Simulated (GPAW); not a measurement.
# CrB2 (P6/mmm) in GPAW: equation of state

Aim: energy against volume of CrB2 in PBE, for its equilibrium volume and stiffness.

Everything below comes from runs of GPAW 26.7.0. Logs are shortened: lines on timing, memory, paths and dates and some standing lists are left out, and cuts for length are marked. The log counts tension as positive stress, the text compression.

## Step 1: The structure

Symmetry: P6/mmm, No. 191, hexagonal system. The conventional cell has a = 2.970 Å, b = 2.970 Å, c = 3.070 Å, α = 90.00°, β = 90.00°, γ = 120.00°. Cr (site symmetry 6/mmm) has 12 B at 2.30 Å as nearest neighbours. B (site symmetry -6m2) is surrounded by 3 B at 1.71 Å.

## Step 2: Equation of state, PBE, collinear spin, ferromagnetic start

The input, run.py:

```python
from ase.eos import EquationOfState
from ase.io import Trajectory, read
from ase.units import GPa
from gpaw import GPAW, PW

atoms = read('CrB2.xyz')
atoms.set_initial_magnetic_moments([3.0, 0.0, 0.0])

traj = Trajectory('eos.traj', 'w')
volumes, energies = [], []
for x in [0.94, 0.96, 0.98, 1.0, 1.02, 1.04, 1.06]:
    a = atoms.copy()
    a.set_cell(atoms.cell * x**(1 / 3), scale_atoms=True)
    calc = GPAW(mode=PW(800),
                xc='PBE',
                kpts={'size': (10, 10, 9), 'gamma': True},
                occupations={'name': 'fermi-dirac', 'width': 0.05},
                nbands=16,
                convergence={'density': 1e-05, 'energy': 1e-05},
                maxiter=150,
                txt=f'eos-{x:.2f}.txt')
    a.calc = calc
    energies.append(a.get_potential_energy(force_consistent=True))
    volumes.append(a.get_volume())
    p = -a.get_stress()[:3].mean() / GPa
    calc.write(f'eos-{x:.2f}.gpw')
    traj.write(a)
    print(f'{x:.2f} {volumes[-1]:10.4f} A^3 {energies[-1]:14.6f} eV {p:9.3f} GPa', flush=True)

v0, e0, B = EquationOfState(volumes, energies, eos='birchmurnaghan').fit()
print(f'V0 = {v0:.4f} A^3, E0 = {e0:.6f} eV, B0 = {B / GPa:.2f} GPa')
```

The input, CrB2.xyz:

```xyz
3
Lattice="2.9700000000 0.0000000000 0.0000000000 -1.4850000000 2.5720954492 0.0000000000 0.0000000000 0.0000000000 3.0700000000" Properties=species:S:1:pos:R:3 pbc="T T T"
Cr     0.0000000000      0.0000000000      0.0000000000
B      1.4850000001      0.8573651496      1.5350000000
B     -0.0000000001      1.7147302996      1.5350000000
```

Potentials or basis: GPAW PAW data sets (gpaw-data 1.2.1), pw.

On the command line:

```bash
$ OMP_NUM_THREADS=1 python run.py
```

The log of the run:

```text
__  _  _
 | _ |_)|_||  |
 |__||  | ||/\| - 26.7.0

Input parameters:
  mode=PW(ecut=800.0),
  convergence={'density': 1e-05, 'energy': 1e-05},
  kpts=MonkhorstPack(size=(10, 10, 9), gamma=True),
  maxiter=150,
  nbands=16,
  occupations=Occupations(name='fermi-dirac', width=0.05),
  xc=XC(name='PBE')

Diagonalizing LCAO Hamiltonian
Converting LCAO to pw mode

        B  B

       Cr

Atoms  # Å, Bohr magnetons
|   | symbol |         x |        y |        z |    initial magnetic moments |
|---|--------|-----------|----------|----------|-----------------------------|
| 0 |     Cr |  0.000000 | 0.000000 | 0.000000 | ( 0.0000,  0.0000,  3.0000) |
| 1 |      B |  1.454685 | 0.839863 | 1.503665 | ( 0.0000,  0.0000,  0.0000) |
| 2 |      B | -0.000000 | 1.679726 | 1.503665 | ( 0.0000,  0.0000,  0.0000) |

Unit cell  # Å
| periodic |         x |        y |        z |  lengths |     angles |
|----------|-----------|----------|----------|----------|------------|
|      yes |  2.909371 | 0.000000 | 0.000000 | 2.909371 |  90.000000 |
|      yes | -1.454685 | 2.519589 | 0.000000 | 2.909371 |  90.000000 |
|      yes |  0.000000 | 0.000000 | 3.007329 | 3.007329 | 120.000000 |

Number of symmetries: 24
Symmetry operations  # r_c * U_cc + t_c -> r_c
|    | kind |            matrix            |
|----|------|------------------------------|
|  0 |  σ   |  1, 1, 0,  0,-1, 0,  0, 0, 1 |
|  1 |  C2  |  1, 1, 0,  0,-1, 0,  0, 0,-1 |
|  2 |  C6  |  1, 1, 0, -1, 0, 0,  0, 0, 1 |
|  3 |  S6  |  1, 1, 0, -1, 0, 0,  0, 0,-1 |
|  4 |  E   |  1, 0, 0,  0, 1, 0,  0, 0, 1 |
|  5 |  σ   |  1, 0, 0,  0, 1, 0,  0, 0,-1 |
|  6 |  σ   |  1, 0, 0, -1,-1, 0,  0, 0, 1 |
|  7 |  C2  |  1, 0, 0, -1,-1, 0,  0, 0,-1 |
|  8 |  σ   |  0, 1, 0,  1, 0, 0,  0, 0, 1 |
|  9 |  C2  |  0, 1, 0,  1, 0, 0,  0, 0,-1 |
| 10 |  C3  |  0, 1, 0, -1,-1, 0,  0, 0, 1 |
| 11 |  S3  |  0, 1, 0, -1,-1, 0,  0, 0,-1 |
| 12 |  C6  |  0,-1, 0,  1, 1, 0,  0, 0, 1 |
| 13 |  S6  |  0,-1, 0,  1, 1, 0,  0, 0,-1 |
| 14 |  σ   |  0,-1, 0, -1, 0, 0,  0, 0, 1 |
| 15 |  C2  |  0,-1, 0, -1, 0, 0,  0, 0,-1 |
| 16 |  σ   | -1, 0, 0,  1, 1, 0,  0, 0, 1 |
| 17 |  C2  | -1, 0, 0,  1, 1, 0,  0, 0,-1 |
| 18 |  C2  | -1, 0, 0,  0,-1, 0,  0, 0, 1 |
| 19 |  i   | -1, 0, 0,  0,-1, 0,  0, 0,-1 |
| 20 |  C3  | -1,-1, 0,  1, 0, 0,  0, 0, 1 |
| 21 |  S3  | -1,-1, 0,  1, 0, 0,  0, 0,-1 |
| 22 |  σ   | -1,-1, 0,  0, 1, 0,  0, 0, 1 |
| 23 |  C2  | -1,-1, 0,  0, 1, 0,  0, 0,-1 |

BZ-sampling:
  Number of BZ points: 900
  Number of IBZ points: 70

  Monkhorst-Pack size: [10, 10, 9]
  Monkhorst-Pack shift: [0.05, 0.05, 0.0]

K-points  # in reciprocal-cell coordinates
|     |                                coordinates |     weight |
|-----|--------------------------------------------|------------|
|   0 | (  0.00000000,   0.00000000,   0.00000000) | 0.00111111 |
|   1 | (  0.00000000,   0.00000000,   0.11111111) | 0.00222222 |
|   2 | (  0.00000000,   0.00000000,   0.22222222) | 0.00222222 |
|   3 | (  0.00000000,   0.00000000,   0.33333333) | 0.00222222 |
|   4 | (  0.00000000,   0.00000000,   0.44444444) | 0.00222222 |
|   5 | (  0.10000000,   0.00000000,   0.00000000) | 0.00666667 |
|   6 | (  0.10000000,   0.00000000,   0.11111111) | 0.01333333 |
|   7 | (  0.10000000,   0.00000000,   0.22222222) | 0.01333333 |
[... 70 lines left out ...]

    Using partial waves for B as LCAO basis

Reference energy: -29921.356584  # eV

eigensolver:
  PPCG
  Converge bands: occupied
  niter=2

density mixing:
  MSR1-Mixer
  Pratt-step length: 0.05
  Maximum mixing coefficient: 0.75
  Old densities: 10
  SVD Regularization: 0.005
  Good broyden scale: 1.0
  Trust region scale: 1.0
  Backstep threshold: 4.0
  History deletion threshold: 6.0
  Fourier metric: weight=20.0, sigma=0.015

occupation numbers:
  Fermi-Dirac:
    width: 0.0500  # eV

poisson solver:
  ecut: 6400.0  # eV

xc functional:
  name: PBE with 2 nearest neighbor stencil

convergence criteria:
- Maximum integral of absolute [dens]ity change: 1e-05 electrons / valence electron
- Maximum [total energy] change in last 3 cyles: 1e-05 eV / valence electron
- Maximum integral of absolute [eigenst]ate change: 4e-08 eV^2 / valence electron
maximum number of iterations: 150

SCF iterations
|iter     | |      energy | eigst |  dens |  magmom |
|---------|-|-------------|-------|-------|---------|
|iter:   1| |  -24.401148 | +0.38 |       |  +2.9932|
|iter:   2| |  -24.091776 | -1.70 | -0.59 |  +2.9247|
|iter:   3| |  -23.674730 | -1.53 | -0.66 |  +2.5319|
|iter:   4| |  -23.702130 | -2.47 | -0.97 |  +2.2553|
|iter:   5| |  -23.765040 | -2.47 | -1.13 |  +1.7708|
|iter:   6| |  -23.792331 | -2.81 | -1.49 |  +1.3303|
|iter:   7| |  -23.798456 | -3.51 | -1.76 |  +1.1309|
|iter:   8| |  -23.802854 | -3.37 | -1.87 |  +0.9967|
|iter:   9| |  -23.803385 | -4.29 | -2.28 |  +1.0231|
|iter:  10| |  -23.803414 | -5.20 | -2.89 |  +1.0264|
|iter:  11| |  -23.803415c| -5.94 | -3.45 |  +1.0255|
|iter:  12| |  -23.803413c| -7.34 | -4.03 |  +1.0251|
|iter:  13| |  -23.803413c| -7.68c| -4.43 |  +1.0256|
|iter:  14| |  -23.803413c| -8.32c| -5.02c|  +1.0257|

Converged in 14 steps
Energy contributions relative to reference atoms: (reference = -29921.356584)

Energy contributions:
  Kinetic:           5.805077
  Coulomb:          -6.804309
  Zero:              0.273211
  External:          0.000000
  Xc:              -23.069611
  Entropy:          -0.015562
  Spinorbit:         0.000000
  ----------------------------
  Free energy:     -23.811194
  Extrapolated:    -23.803413

dipole moment: (-3.559092, -6.164528, -7.357854)  # |e|*Ang

Total magnetic moment: (0.000000, 0.000000, 1.025687)

Local magnetic moments
|        x |        y |         z |
|----------|----------|-----------|
| 0.000000 | 0.000000 |  0.998087 |  # Cr   0
| 0.000000 | 0.000000 | -0.004166 |  # B    1
| 0.000000 | 0.000000 | -0.004166 |  # B    2

Fermi level: 12.891
Eigenvalues  # (at kpt = [0.000, 0.000, 0.000])
| band index |      eig [eV] | occ [0-1] |      eig [eV] | occ [0-1] |
|------------|---------------|-----------|---------------|-----------|
|          0 |        -2.306 |     1.000 |        -2.250 |     1.000 |
|          1 |         8.851 |     1.000 |         9.221 |     1.000 |
|          2 |         8.852 |     1.000 |         9.221 |     1.000 |
|          3 |         8.986 |     1.000 |        10.029 |     1.000 |
|          4 |        10.013 |     1.000 |        10.112 |     1.000 |
|          5 |        12.529 |     0.999 |        13.181 |     0.003 |
|          6 |        12.529 |     0.999 |        13.181 |     0.003 |
|          7 |        15.142 |     0.000 |        15.698 |     0.000 |
|          8 |        15.143 |     0.000 |        15.698 |     0.000 |
|          9 |        18.373 |     0.000 |        18.434 |     0.000 |
|         10 |        18.373 |     0.000 |        18.434 |     0.000 |
|         11 |        20.741 |     0.000 |        20.691 |     0.000 |
|         12 |        21.476 |     0.000 |        22.140 |     0.000 |
|         13 |        22.101 |     0.000 |        22.802 |     0.000 |
|        ... |               |           |               |           |
|         15 |        22.194 |     0.000 |        23.416 |     0.000 |

No gap
No difference between direct/indirect transitions

Stress tensor  # eV/Ang^3
|         x |         y |         z |
|-----------|-----------|-----------|
| -0.102835 |  0.000000 |  0.000000 |
|  0.000000 | -0.102835 |  0.000000 |
|  0.000000 |  0.000000 | -0.062303 |

# Writing to eos-0.94.gpw (mode='')
```

It took 5.5 min on 1 thread of Arm Neoverse V2, shared host; peak memory 0.32 GiB.

What came out:

- Equilibrium volume: 7.74 Å³/atom
- Bulk modulus at fixed shape and positions: 244 GPa
- Pressure derivative of the bulk modulus: 6.2

Energy against volume, from the lowest point:
```tsv
volume (Å³/atom)	energy (meV/atom)
7.348	16.98
7.505	5.66
7.661	0.22
7.817	0.00
7.974	4.47
8.130	12.51
8.286	24.09
```

Caveat: the cell was scaled at fixed shape and fractional positions, which overstates the stiffness of a crystal with free parameters, most of all of layers and chains.
